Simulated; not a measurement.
**Calculated with an electronic-structure code: TaPbSe₂, settings compared**

The command:

```bash
dft run input.yaml --threads 1 --pin off --max-ram 2560MiB --backend cpu --events-out ev --progress --plain --runs-dir out
```

Input:

```yaml
crystal:
  lattice:
    - [3.462643, 0.0, 0.0]
    - [-1.731321, 2.998739, 0.0]
    - [0.0, 0.0, 9.411543]
  atoms:
    - { symbol: Ta, position: [0.3333, 0.6667, 0.5] }
    - { symbol: Se, position: [0.0, 0.0, 0.31] }
    - { symbol: Se, position: [0.0, 0.0, 0.69] }
    - { symbol: Pb, position: [0.0, 0.0, 0.0] }
  symmetry: { tolerance: 0.0003 }
kpoints:
  mp_grid: { grid: [6, 6, 2], shift: [0, 0, 0] }
magnetization:
  spin_polarized: false
scf:
  occupations: { method: fermi_dirac }
hamiltonian:
  pseudopotentials: { kind: paw }
  xc: pbe
basis:
  ecutwfc: 420
output:
  forces: true
  stress: true
  eigenvalues: true
  write_density: true
  write_potential: true
  elf: true
  volumetric_format: npy
```

Origin of the cell: a database entry, scaled a little.

The smearing width isn't typed, so it takes its default of 0.1 eV.

Output of this run (shortened):

```
Warning: the atoms were moved onto the symmetric positions of the space group found under crystal.symmetry.tolerance 3.0e-4 (fractional; no operation is sought that the atoms, as they stand i […]
Pseudopotentials: kind: paw
Pseudopotential: Ta, paw, valence charge 13, recommended cutoff 420 eV (normal), Ta.paw
Pseudopotential: Se, paw, valence charge 16, recommended cutoff 420 eV (normal), Se.paw
Pseudopotential: Pb, paw, valence charge 14, recommended cutoff 420 eV (normal), Pb.paw
Functional definition: PBE
  exchange = pbe_x(kappa = kappa, mu = beta*pi^2/3)
  correlation = pbe_c(beta = beta)
Crystal: 4 atoms, lattice volume = 97.725 Å³
Basis set: ecut = 420 eV, 1897 PW (Γ), exchange–correlation on 48×48×128 points (8 copies of the dense FFT grid, shifted against one another)
Bands: 36, of which v1, the nominal top of the filled ones, is band 30 counted from 1 (29 counted from 0)
Symmetry: 12 space group operations
[… 8 lines left out …]
Initial density: superposition of atomic densities (neutral atoms: chi_scale 0, normalization atom), corrected by the library's trained network
Functional: x = pbe(κ = 0.804, μ = 0.219515), c = pbe(β = 0.066725)
SCF iter   1: F=—  HF=-32779.296457 eV  Δρ=3.80e-3  dr2=6.34e-2
SCF iter   2: F=—  HF=-32779.295938 eV  Δρ=2.14e-3  dr2=1.80e-2
SCF iter   3: F=—  HF=-32779.295779 eV  Δρ=6.23e-4  dr2=6.95e-4
SCF iter   4: F=—  HF=-32779.295736 eV  Δρ=2.25e-4  dr2=5.21e-5
SCF iter   5: F=—  HF=-32779.295722 eV  Δρ=7.21e-5  dr2=4.34e-6
SCF iter   6: F=—  HF=-32779.295725 eV  Δρ=1.28e-5  dr2=2.30e-7
SCF iter   7: F=-32779.295725 eV  HF=-32779.295725 eV  Δρ=3.45e-6  dr2=1.61e-8
SCF 1 converged in 7 iterations: F = -32779.295725 eV  dr2 = 1.61e-8
SCF converged after 7 iterations
Free energy (F): -32779.295725 eV
Harris-Foulkes:  -32779.295725 eV  (|F-HF|=1.29e-8)
Internal energy: -32779.239219 eV  (E = F + TS)
E sigma→0 (E₀):  -32779.267472 eV
Entropy (-TS):   -0.056506 eV (-14.127 meV/atom)
Fermi energy:    11.122690 eV
--- Per-component energies (eV) ---
  E_band       = -921.611862
  E_kinetic    = 889.737355
  E_local      = -7162.420920  (includes V_loc(G=0)·N_el)
  E_nonlocal   = -827.985855
  E_hartree    = 3360.511777
  E_xc         = -647.399132
  E_vxc        = -532.636416  (∫ρ·V_xc dr)
  E_paw        = -22624.338275  (= ΣΔE_a)
  E_vpaw       = -9.331128  (= ΣTr[D̂ρ^β])
  E_aug_tail   = -0.001043  (compensation charges beyond the density's cutoff)
  E_ewald      = -5767.343126
  E_smearing   = -0.056506  (= −TS)
  Σ components = -32779.295725   (vs F -32779.295725, Δ=0.00e0)
--- Forces (eV/Å), atoms counted from 1 ---
  atom   1  Ta     0.000000     0.000000     0.000000
  atom   2  Se     0.000000     0.000000     1.854808
  atom   3  Se     0.000000     0.000000    -1.854808
  atom   4  Pb     0.000000     0.000000     0.000000
  max |Σ_I F_I| component: 5.09e-17 eV/Å
--- Stress (GPa, compression-positive) ---
       -2.147247      -0.000000       0.000000
        0.000000      -2.147247       0.000000
        0.000000       0.000000      -3.103079
  P = ⅓ Tr σ = -2.4659 GPa (-24.659 kbar)
```

The same input was run again with these changes:

1. `basis.xc_grid` default → 3
2. `scf.lower_state_search` default → full
3. `kpoints.mp_grid.grid` [6, 6, 2] → [8, 8, 2]
4. `basis.xc_grid` default → 1; `basis.ecutrho_ratio` default → 8

```csv
run,end,SCF iterations,P (GPa),max force component (eV/Å),moment (μB),ΔE(σ→0) (meV/atom)
base,converged,7,-2.47,1.855,–,0
1,converged,7,-2.47,1.855,–,0.00
2,converged,9,-2.47,1.855,–,0.00
3,converged,7,-2.46,1.797,–,19.49
4,converged,7,-2.47,1.855,–,0.01
```

Energies are compared only where functional, datasets, charge and starting cell are the same.

Caveats of the base run: no moments, though an odd count or open d shells may carry them; no spin-orbit coupling, though heavy elements are present; the k mesh is coarse if the cell is a metal.

The base run took 3 s on 1 thread of Intel(R) Xeon(R) Platinum 8559C (Emerald Rapids) (shared host), peak memory 0.42 GiB, from the program's own first density.
